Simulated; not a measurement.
Molecular dynamics of Mg₇O₈, charge -2

Input:

```yaml
crystal:
  lattice:
    - [0.0, 4.293, 4.293]
    - [4.293, 0.0, 4.293]
    - [4.293, 4.293, 0.0]
  atoms:
    - { symbol: Mg, position: [0.03985642, -0.02061791, -0.00263187] }
    - { symbol: O, position: [0.2466933, 0.2410805, 0.26442787] }
    - { symbol: Mg, position: [-0.03116091, 0.02174646, 0.51594263] }
    - { symbol: O, position: [0.26141645, 0.22642621, 0.76647125] }
    - { symbol: Mg, position: [-0.02572022, 0.51216466, 0.01076005] }
    - { symbol: O, position: [0.25155511, 0.74918959, 0.22403908] }
    - { symbol: Mg, position: [-0.035808, 0.52929896, 0.5035971] }
    - { symbol: O, position: [0.25623408, 0.7434149, 0.76169606] }
    - { symbol: Mg, position: [0.44983799, -0.00842483, 0.04127981] }
    - { symbol: O, position: [0.8021088, 0.19564569, 0.23405351] }
    - { symbol: Mg, position: [0.48332177, 0.04189306, 0.47580707] }
    - { symbol: O, position: [0.80416207, 0.21031853, 0.78028812] }
    - { symbol: Mg, position: [0.52387698, 0.47497465, -0.02534344] }
    - { symbol: O, position: [0.77119597, 0.76560103, 0.19984008] }
    - { symbol: O, position: [0.75216336, 0.79079329, 0.73969513] }
total_charge: -2
basis:
  ecutwfc: 200.0
kpoints:
  mp_grid: { grid: [2, 2, 2] }
hamiltonian:
  xc: pbe
scf:
  occupations: { method: fermi_dirac, width: 0.05 }
  lower_state_search: "off"
md:
  timestep: 1
  n_steps: 200
  ensemble: nvt_nose_hoover
  temperature: 2400.0
  initial_velocities: maxwell_boltzmann
  seed: 116510
  nose_hoover: { tau: 200.0, chain_length: 1 }
```

Run as:

```bash
$ dft run input.yaml --threads 1 --pin off --max-ram 3072MiB --backend cpu --events-out ev --progress --plain --runs-dir out
```

It goes on from the last frame of an earlier run, with new velocities.

Output, in part (step lines):

```
md step     0: t =     0.00 fs  T =  2400.0 K  F+E_penalty+E_count = -17941.69306894 eV  E_kin = 4.343136 eV  conserved = -17937.34993298 eV  (11 SCF iters)
md step     1: t =     1.00 fs  T =  2371.2 K  F+E_penalty+E_count = -17941.64064242 eV  E_kin = 4.291008 eV  conserved = -17937.34963497 eV  (8 SCF iters)
md step     2: t =     2.00 fs  T =  2328.9 K  F+E_penalty+E_count = -17941.56372312 eV  E_kin = 4.214445 eV  conserved = -17937.34928133 eV  (8 SCF iters)
md step     3: t =     3.00 fs  T =  2276.1 K  F+E_penalty+E_count = -17941.46789660 eV  E_kin = 4.118980 eV  conserved = -17937.34892963 eV  (8 SCF iters)
md step     4: t =     4.00 fs  T =  2216.1 K  F+E_penalty+E_count = -17941.35886346 eV  E_kin = 4.010270 eV  conserved = -17937.34862509 eV  (8 SCF iters)
md step     5: t =     5.00 fs  T =  2151.5 K  F+E_penalty+E_count = -17941.24181307 eV  E_kin = 3.893495 eV  conserved = -17937.34838437 eV  (4 SCF iters)
md step     6: t =     6.00 fs  T =  2085.0 K  F+E_penalty+E_count = -17941.12113642 eV  E_kin = 3.773060 eV  conserved = -17937.34819582 eV  (4 SCF iters)
md step     7: t =     7.00 fs  T =  2018.5 K  F+E_penalty+E_count = -17941.00052621 eV  E_kin = 3.652689 eV  conserved = -17937.34803180 eV  (4 SCF iters)
[... lines left out ...]
md step   199: t =   199.00 fs  T =  2490.0 K  F+E_penalty+E_count = -17941.21192500 eV  E_kin = 4.505977 eV  conserved = -17937.34957976 eV  (3 SCF iters)
md step   200: t =   200.00 fs  T =  2387.2 K  F+E_penalty+E_count = -17941.01831364 eV  E_kin = 4.319976 eV  conserved = -17937.34905955 eV  (8 SCF iters)
```

The steps, from the saved trajectory:

```
time (fs)  T (K)  potential energy less start (eV)  conserved less start (meV/atom)
      0.0   2400                             0.000                             0.00
      6.0   2085                             0.572                             0.12
     12.0   1753                             1.175                             0.19
     18.0   1777                             1.133                             0.17
     24.0   2100                             0.553                             0.12
     30.0   2358                             0.089                             0.02
     36.0   2148                             0.477                             0.08
     42.0   1767                             1.174                             0.21
     48.0   1754                             1.202                             0.15
     54.0   1887                             0.970                             0.09
     60.0   1800                             1.136                             0.05
     66.0   1517                             1.664                             0.33
     72.0   1956                             0.879                             0.24
     78.0   2738                            -0.522                            -0.14
     84.0   2473                            -0.019                             0.04
     90.0   1639                             1.509                             0.27
     96.0   1277                             2.178                             0.37
    102.0   1784                             1.272                             0.20
    108.0   2405                             0.168                            -0.05
    114.0   2249                             0.479                             0.13
    120.0   1844                             1.236                             0.27
    126.0   1776                             1.380                             0.23
    132.0   1959                             1.072                             0.20
    138.0   2179                             0.699                             0.12
    144.0   2140                             0.800                             0.15
    150.0   1916                             1.234                             0.20
    156.0   1809                             1.457                             0.26
    162.0   2010                             1.119                             0.12
    168.0   2039                             1.099                             0.09
    174.0   1807                             1.553                             0.27
    180.0   1929                             1.364                             0.24
    186.0   2301                             0.727                             0.16
    192.0   2632                             0.171                             0.10
    198.0   2574                             0.322                             0.00
```

All steps were run. The conserved energy stayed within 0.37 meV per atom of its start (net change 0.058 meV per atom), so the integration is sound. The mean temperature of the second half is 13 % below the set value. A run of 0.2 ps of so small a system gives no equilibrium averages. The plane-wave cutoff is below what these datasets need, so energies and pressures aren't converged. Limits of this set-up: coarse k mesh, charged cell in a uniform background, uncorrected.

Mean squared displacements from the first frame to the last, about the centre of mass: Mg 0.19 Å², O 0.11 Å².

Last frame:

```xyz
15
Lattice="0.0000 4.2930 4.2930 4.2930 0.0000 4.2930 4.2930 4.2930 0.0000" Properties=species:S:1:pos:R:3
Mg 0.259 -0.222 -0.045
O 2.059 2.164 1.994
Mg 2.137 2.046 0.056
O 4.099 4.158 2.114
Mg 1.865 0.070 2.337
O 4.439 2.153 4.109
Mg 4.213 2.188 2.193
O 6.397 4.603 4.302
Mg -0.195 2.011 2.174
O 2.368 4.248 4.481
Mg 2.020 4.224 2.051
O 4.226 6.622 4.228
Mg 2.512 2.356 4.322
O 4.432 4.160 6.464
O 6.427 6.548 6.337
```

Time of the run: 3.8 min on 1 thread of Arm Neoverse V1, on a shared host, peak memory 0.33 GiB.
